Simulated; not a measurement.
## Energy ranking of BaC6 structures

These are results of DFT PBE, scalar-relativistic, plane waves, PAW, not measurements. All cells share a 420 eV cutoff and Γ-centred k meshes spaced at most 0.3 Å⁻¹ (0.19 for metals, 2π included).

These are static lattice energies at zero pressure. Larger cells and other orderings weren't all tried, so the list isn't exhaustive. The k mesh leaves about 4 meV/atom of noise in metals. No run is spin-polarised.

| # | started from | space group | atoms | V (Å³/atom) | ΔE (meV/atom) | gap on mesh (eV) |
| --- | --- | --- | --- | --- | --- | --- |
| 1 | database cell | P6_3/mmc (No. 194) | 14 | 12.4 | 0 | 0.00 |
| 2 | a random cell | Fm-3m (No. 225) | 7 | 20.6 | 1601 | 3.04 |

The lowest structure: Space group P6_3/mmc (No. 194), hexagonal, a = 4.331 Å, c = 10.672 Å. Ba has 12 C at 3.03 Å; C is coordinated by 3 C at 1.44 Å. Its energy against the elements is -0.10 eV/atom. The zero of energy is the lowest elemental structures computed at the same level; no fitted shifts are applied.

Space group P6_3/mmc (No. 194). a = 4.331 Å, b = 4.331 Å, c = 10.672 Å, α = 90.00°, β = 90.00°, γ = 120.00°
| atom | site | symmetry | x | y | z |
| --- | --- | --- | --- | --- | --- |
| Ba | 2c | -6m2 | 0.3333 | 0.6667 | 0.2500 |
| C | 12i | .2. | 0.3335 | 0.0000 | 0.0000 |

The second: Space group Fm-3m (No. 225), cubic, a = 8.321 Å. Ba is coordinated by 6 C at 3.03 Å; C has 4 C at 1.60 Å.

Cost: 6 of the runs behind this took 2.5 s to 3.5 min of wall time each (median 41 s), on one thread of Arm Neoverse V1 (where recorded). Launch command of the longest: `dft run input.yaml --threads 1 --pin off --max-ram 2560MiB --backend cpu --events-out ev --progress --plain --runs-dir out`. Some hosts were shared, and the program was a development build.
